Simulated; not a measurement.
## Elastic constants of AlInSb$_{2}$: input and output

Computed with DFT LDA, scalar-relativistic, plane waves, PAW.

Launched with:
```bash
dft run input.yaml --threads 2 --pin off --max-ram 6144MiB --backend cpu --events-out ev --progress --plain --runs-dir out
```

Input (bare energies are in eV):
```yaml
crystal:
  lattice:
    - [2.2189090538, 1.2810877395, 7.2469838]
    - [-2.2189090538, 1.2810877395, 7.2469838]
    - [0.0, -2.5621754791, 7.2469838]
  atoms:
    - { symbol: Al, position: [0.0005198913, 0.0005198913, 0.0005198913] }
    - { symbol: In, position: [0.4993026784, 0.4993026784, 0.4993026784] }
    - { symbol: Sb, position: [0.879195685, 0.879195685, 0.879195685] }
    - { symbol: Sb, position: [0.3709817453, 0.3709817453, 0.3709817453] }
basis:
  ecutwfc: 420
kpoints:
  mp_grid: { grid: [12, 12, 12] }
hamiltonian:
  xc: lda
scf:
  occupations: { method: fixed }
output:
  forces: true
  stress: true
  eigenvalues: true
  polarization: {}
elastic:
  mode: clamped_ion
  stencil: two_point
```

From the output:
```
--- Elastic constants: 3 strain directions × 2 members + reference (group order 6) ---
  dense FFT box of the reference and of every strained cell: 54×54×54
  strains applied: 11, 33, 23; error gains: componentwise 1.00 (the most a stress slope's error grows in a printed constant), spectral 1.41 (1 for all six strains in a standard setting)
  C = ∂σ_k/∂η_j (tension-positive GPa; Voigt order 11 22 33 23 13 12):
       111.312     27.559     15.090    -17.357      0.000      0.000
        27.559    111.312     15.090     17.357     -0.000      0.000
        15.087     15.087    125.083     -0.000     -0.000      0.000
       -17.359     17.359     -0.000     29.898      0.000     -0.000
         0.000     -0.000     -0.000      0.000     29.898    -17.359
         0.000     -0.000      0.000      0.000    -17.357     41.877
  reference stress σ⁰ (GPa):     -0.007     -0.007     -0.003     -0.000     -0.000     -0.000
  C* (energy form; C + prestress term) asymmetry max|C*_kj − C*_jk| = 1.611e-3 GPa — a small one proves nothing (zero by symmetry where the batch's group is 432, −43m or m−3m); a large one is finite-difference/SCF noise where every solve ...
  moduli (Voigt/Reuss/Hill, GPa): K = 51.46/51.46/51.46   G = 39.67/29.54/34.60   E = 84.81   ν = 0.225
  mechanically stable: yes (min eigenvalue of sym C = 17.53 GPa)
  e, the proper piezoelectric tensor (elastic.mode: clamped_ion; C/m²; rows x y z; Voigt order 11 22 33 23 13 12):
      -0.00000    0.00000    0.00000    0.00000   -0.39465    0.52976
       0.52976   -0.52976   -0.00000   -0.39465    0.00000   -0.00000
      -0.36990   -0.36990    0.69801   -0.00000    0.00000   -0.00000
  ±, each entry's uncertainty from the finite density of the strings (C/m²), an estimate: the size of the correction for it that the entry includes:
       0.00000    0.00000    0.00000    0.00000    0.00143    0.00151
       0.00151    0.00151    0.00000    0.00143    0.00000    0.00000
       0.01404    0.01404    0.00136    0.00000    0.00000    0.00000
  the group's symmetry takes up to 6.2e-6 C/m² out of the measured responses: error of the strings' finite density and of the mesh across them, as far as it breaks the symmetry (raise kpoints.mp_grid and any string_points); the largest step ...
  strain η (Voigt 11):  stress-route row diagonal C_11 = 111.31 GPa, energy-path curvature d²(F+E_count+ΔE)/dδ²/Ω₀ = 111.31 GPa
         δ    σ_11 (GPa) F (eV) n_scf n_hpsi n_pw
    -2.000e-3      -0.2318      -18642.1046574      10  327686   2438
     2.000e-3       0.2134      -18642.1046799      11  327783   2445
  strain η (Voigt 33):  stress-route row diagonal C_33 = 125.08 GPa, energy-path curvature d²(F+E_count+ΔE)/dδ²/Ω₀ = 125.08 GPa
         δ    σ_33 (GPa) F (eV) n_scf n_hpsi n_pw
    -2.000e-3      -0.2561      -18642.1046429      10  127496   2440
     2.000e-3       0.2442      -18642.1046538      10  126001   2454
  strain η (Voigt 23):  stress-route row diagonal C_44 = 29.90 GPa, energy-path curvature d²(F+E_count+ΔE)/dδ²/Ω₀ = 29.90 GPa
         δ    σ_23 (GPa) F (eV) n_scf n_hpsi n_pw
    -2.000e-3      -0.0599      -18642.1047946      10  291140   2443
     2.000e-3       0.0597      -18642.1047944      10  290010   2441
--- Formal polarisation (Berry phase): one branch of a lattice of values; only differences between neighbouring runs are physical ---
  axis mesh electronic ionic p = total spread (rad) least overlap resolved gap  δp at fixed H ≤   (phases in cycles; p mod 1; gap in eV; gap and δp judge the states as solved, not the mesh's step, its ...
  b1    12×12×12        0.50258709    25.24515595    25.74774304      0.216605         0.7919        0.4543           9.0e-6
  b2    12×12×12        0.50258709    25.24515595    25.74774304      0.216605         0.7919        0.4543           9.0e-6
  b3    12×12×12        0.50258709    25.24515595    25.74774304      0.216605         0.7919        0.4543           9.0e-6
  quantum along a1:   0.06218795 e/Å² =    99.636083 µC/cm²
  quantum along a2:   0.06218795 e/Å² =    99.636083 µC/cm²
  quantum along a3:   0.06218795 e/Å² =    99.636083 µC/cm²
  P = ( -0.00000000,  -0.00000000,   4.52887979) e/Å² = (   -0.000000,    -0.000000,  7256.065381) µC/cm²  (mod the quanta)
```

It took 15 min on 2 threads of Arm Neoverse V2, on a shared host, peak memory 2.4 GiB.

Spin–orbit coupling is left out, which matters for heavy elements.

Clamped-ion constants are upper bounds: once the atoms relax, a strain can turn out softer or unstable.